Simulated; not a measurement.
TlI: an elastic constant from a strain scan

Level of theory: DFT r2SCAN, scalar-relativistic, plane waves, PAW. The runs took a 500 eV cutoff, a Γ-centred 6×6×4 mesh and Gaussian smearing (0.05 eV). Spin–orbit coupling is left out, which can shift energies with elements as heavy as these. No spin polarisation. Energies are free energies at this smearing, counted from the undisturbed cell; pressure is positive in compression.

Reference structure (as given, not relaxed at this level; it stands at 0.6 GPa, and it needn't be the usual structure):

```
Tl I
1.0
     2.29100   -6.46000    0.00000
     2.29100    6.46000    0.00000
     0.00000    0.00000    5.25100
Tl I
2 2
Direct
  0.60800 0.39200 0.25000
  0.39200 0.60800 0.75000
  0.86670 0.13330 0.25000
  0.13330 0.86670 0.75000
```

The cell is strained by ε times the Voigt pattern (0, 0, 0, 0, 0, 1) (xx, yy, zz, yz, xz, xy; engineering shear) with fractional coordinates fixed. The cell holds 4 atoms in V0 = 155.43 Å³. The stress column is τ = (1/V0) dE/dε, got from the stress tensor σ (compression positive) at each point as −det(1 + εP) σ : P(1 + εP)⁻¹, with P the pattern as a tensor.

| ε | ΔE (meV/atom) | τ (GPa) |
| --- | --- | --- |
| -0.0175 | 0.170 | -0.080 |
| -0.0150 | 0.124 | -0.069 |
| -0.0125 | 0.086 | -0.057 |
| -0.0100 | 0.054 | -0.046 |
| -0.0075 | 0.030 | -0.034 |
| -0.0050 | 0.013 | -0.023 |
| -0.0025 | 0.003 | -0.011 |
| 0.0000 | 0.000 | 0.000 |
| 0.0025 | 0.003 | 0.011 |
| 0.0050 | 0.013 | 0.023 |
| 0.0075 | 0.030 | 0.034 |
| 0.0100 | 0.054 | 0.046 |
| 0.0125 | 0.086 | 0.057 |
| 0.0150 | 0.124 | 0.069 |
| 0.0175 | 0.170 | 0.080 |
| 0.0200 | ? | ? |

Task: Which combination of elastic constants does this scan measure, and how large is it?

Result: For small ε, τ = τ0 + Kε with K = pᵀCp, which for this pattern is C66 in the Cartesian frame shown. The parabola through τ at ε = -0.0025, 0 and 0.0025 has slope K = 4.6 GPa at zero. The energies per cell, E = NΔE, of the wider pair ε = ±0.0175 give K = 2[E(ε₊)/ε₊ − E(ε₋)/ε₋]/[(ε₊ − ε₋)V0] = 4.6 GPa, in agreement. These are clamped-ion values. The start is under stress, which shifts K from the elastic constant by about the size of that stress.

Task: Predict the withheld row at ε = 0.0200 from the harmonic law, and compare.

Result: ΔE = V0(τ0 ε + Kε²/2)/N = 0.222 meV/atom and τ = 0.09 GPa. The calculation gives 0.222 meV/atom and 0.09 GPa, a miss of 0.01 meV/atom at most, so the harmonic law still holds here.

Forces appear on the atoms along this scan, and letting them relax would lower the energy and soften the response.

Time and hardware: 9 of the runs behind this (r2SCAN single point; inputs of 4 atoms) needed 29 to 36 s of wall time each (median 35 s), on one thread of Arm Neoverse V2. Launch command: `dft run input.yaml --threads 1 --pin off --max-ram 2560MiB --backend cpu --events-out ev --progress --plain --runs-dir out`. The hosts were shared, so the times are rough. The program was a development build.
